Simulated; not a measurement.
A (100) slab of SnAu (P6_3/mmc (No. 194)), 9 planes, outer planes Sn (top) and Au (bottom), with 12 atoms (Sn6Au6) in a surface cell of A = 25.028 Å², as cut from the bulk:

```yaml
crystal:
  lattice:
    - [4.41421, 0.00000, 0.00000]
    - [0.00000, 5.66981, 0.00000]
    - [0.00000, 0.00000, 25.19418]
  atoms:
    - { symbol: Au, position: [0.50000, 0.00000, 0.29769] }
    - { symbol: Au, position: [0.50000, 0.50000, 0.29769] }
    - { symbol: Sn, position: [0.00000, 0.75000, 0.34827] }
    - { symbol: Sn, position: [0.50000, 0.25000, 0.39884] }
    - { symbol: Au, position: [0.00000, 0.00000, 0.44942] }
    - { symbol: Au, position: [0.00000, 0.50000, 0.44942] }
    - { symbol: Sn, position: [0.50000, 0.75000, 0.50000] }
    - { symbol: Sn, position: [0.00000, 0.25000, 0.55058] }
    - { symbol: Au, position: [0.50000, 0.00000, 0.60116] }
    - { symbol: Au, position: [0.50000, 0.50000, 0.60116] }
    - { symbol: Sn, position: [0.00000, 0.75000, 0.65173] }
    - { symbol: Sn, position: [0.50000, 0.25000, 0.70231] }
```

Level of theory: DFT PBE, scalar-relativistic, plane waves, PAW. Settings: cutoff 420 eV, Γ-centred mesh 8×6×1 on the computed 12-atom cell, Gaussian smearing of 0.10 eV; no spin polarisation. A dipole correction removes the field between periodic images along c.

Against the same 12 atoms in the bulk, the slab as cut lies 2.651 eV higher and the relaxed slab 2.470 eV higher.

Problem. Work out the surface energy before and after relaxation.

Solution. The slab has two faces, so γ = (E_slab − N·E_bulk)/(2A), the mean of both. As cut: 2.651/(2 × 25.028) = 0.0530 eV/Å², and 1 eV/Å² = 16.02 J/m², so γ = 0.85 J/m². Relaxed: 2.470/(2 × 25.028) = 0.0493 eV/Å² = 0.79 J/m². Relaxation recovers 7 % of the cost of cutting.

Problem. What is the ideal work of this cut, per area?

Solution. Griffith's ideal work is 2γ: 1.70 J/m² if the new faces stay rigid, 1.58 J/m² if they relax. Other cuts parallel to this plane can cost less. One thickness was run, 9 planes, so γ can still shift with it.

Wall-clock times, where recorded: PBE cell relaxation (4 atoms), 21 s on 2 threads; PBE single point (2 runs, 4 to 12 atoms), 85 to 98 s each on 1 to 2 threads; PBE relaxation (12 atoms), 10 min on 2 threads. They ran on various Arm Neoverse and Intel Xeon processors. Launch command of the longest: `dft run input.yaml --threads 2 --pin off --max-ram 5120MiB --backend cpu --events-out ev --progress --plain --runs-dir out`. The times give a sense of scale, and aren't a controlled comparison. The hosts were shared with other jobs. The program was a development build.
